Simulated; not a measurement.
A run on AlCu that went wrong

Someone meant to compute AlCu with PBE, plane waves and PAW and wrote this input.

```yaml
crystal:
  lattice:
    - [6.0326693261, -2.0525, 0.0]
    - [6.0326693261, 2.0525, 0.0]
    - [-3.9605040429, 0.0, 5.6660371475]
  atoms:
    - { symbol: Al, position: [0.5, 0.5, 0.5] }
    - { symbol: Al, position: [0.155, 0.155, 0.853] }
    - { symbol: Al, position: [0.845, 0.845, 0.147] }
    - { symbol: Al, position: [0.382, 0.382, 0.777] }
    - { symbol: Al, position: [0.618, 0.618, 0.223] }
    - { symbol: Cu, position: [0.0, 0.0, 0.0] }
    - { symbol: Cu, position: [0.256, 0.256, 0.272] }
    - { symbol: Cu, position: [0.744, 0.744, 0.728] }
    - { symbol: Cu, position: [0.109, 0.109, 0.446] }
    - { symbol: Cu, position: [0.891, 0.891, 0.554] }
    - { symbol: Cu, position: [0.8783756225, 0.6926483734, 0.7384281203] }
basis:
  ecutwfc: 420
kpoints:
  mp_grid: { grid: [10, 10, 10] }
hamiltonian:
  xc: pbe
scf:
  occupations: { method: gaussian, width: 0.1 }
  max_iter: 54
output:
  forces: true
  stress: true
  eigenvalues: true
```

Command:

```bash
dft run input.yaml --threads 2 --pin off --max-ram 5120MiB --backend cpu --events-out ev --progress --plain --runs-dir out
```

Output, shortened (HF is the Harris–Foulkes energy, dr2 the density residual in eV):

```text
Pseudopotential: Al, paw, valence charge 3, recommended cutoff 420 eV (normal)
Pseudopotential: Cu, paw, valence charge 19, recommended cutoff 420 eV (normal)
Crystal: 11 atoms, lattice volume = 140.314 Å³
Basis set: ecut = 420 eV, 2765 PW (Γ), exchange–correlation on 90×90×96 points (8 copies of the dense FFT grid, shifted against one another)
Bands: 78, of which v1, the nominal top of the filled ones, is band 65 counted from 1 (64 counted from 0)
Symmetry: 1 space group operations
Space group: P1 (ITA 1), of the structure as read, at distance tolerance 5.2e-5 Å
k-points: 504 of 1000 (time reversal used)
Initial density: superposition of atomic densities, corrected by the library's trained network
SCF iter   1: HF=-41514.399703 eV  Δρ=8.26e-1  dr2=1.49e3
SCF iter   2: HF=-41301.333592 eV  Δρ=2.22e-1  dr2=7.80e1
SCF iter   3: HF=-41310.203772 eV  Δρ=3.16e-1  dr2=1.21e2
SCF iter   4: HF=-41282.934337 eV  Δρ=6.70e-2  dr2=6.10e0
   ...
SCF iter  12: HF=-41281.708516 eV  Δρ=1.00e-4  dr2=8.35e-6
SCF iter  13: HF=-41281.708542 eV  Δρ=4.24e-5  dr2=1.53e-6
SCF iter  14: F=-41281.708544 eV  HF=-41281.708544 eV  Δρ=8.16e-6  dr2=4.36e-8
SCF 1 converged in 14 iterations: F = -41281.708544 eV  dr2 = 4.36e-8
  Residual-converged pass: ⟨swp⟩=1.1  max |occ|·‖R‖ = 4.7e-6 eV (tolerance 6.7e-6 eV) dr2=4.36e-8  dr2_onsite=2.25e-8  max |Δocc| = 4.8e-7
SCF converged after 14 iterations
Free energy (F): -41281.708544 eV
E sigma→0 (E₀):  -41281.700246 eV
Entropy (-TS):   -0.016595 eV (-1.509 meV/atom)
Fermi energy:    14.308486 eV
--- Forces (eV/Å), atoms counted from 1 ---
  atom   1  Al    -1.14801908     0.07149806    -0.83809627
  atom   2  Al    -1.10344691    -0.24269028     0.28321127
  atom   3  Al    -0.78705271     0.18130811     2.43426423
  atom   4  Al     5.07979665    -5.35262041     0.37481577
  atom   5  Al     0.15738864     0.03051842     0.01121170
  atom   6  Cu     1.87576527     0.45632582     1.82709646
  atom   7  Cu     0.24182011    -0.06063411     0.01596582
  atom   8  Cu -5452.52143462  4522.67449036  -701.94651314
  atom   9  Cu    -0.20887840    -0.22540364    -0.56908492
  atom  10  Cu     1.54115633     0.30718882    -0.81852256
  atom  11  Cu  5446.87317001 -4517.84012849   699.22568461
--- Stress (GPa, compression-positive) ---
     2883.500873   -2377.784226     371.357502
    -2377.784237    1992.543122    -305.727728
      371.357497    -305.727723      65.839183
  P = ⅓ Tr σ = 1647.2944 GPa (16472.944 kbar)
```

**Question.** The run finished without an error. What is wrong all the same?

**Answer.** The fault is an atom listed twice. Two atoms stand far closer than any bond. The cure is the duplicate removed.

With the mended input the run converges and gives a pressure of 0.67 GPa, a largest force of 0.591 eV/Å, no gap.

The mended run took 44 s on 2 threads of Intel(R) Xeon(R) 6975P-C (Granite Rapids), on a shared host, peak memory 1.7 GiB.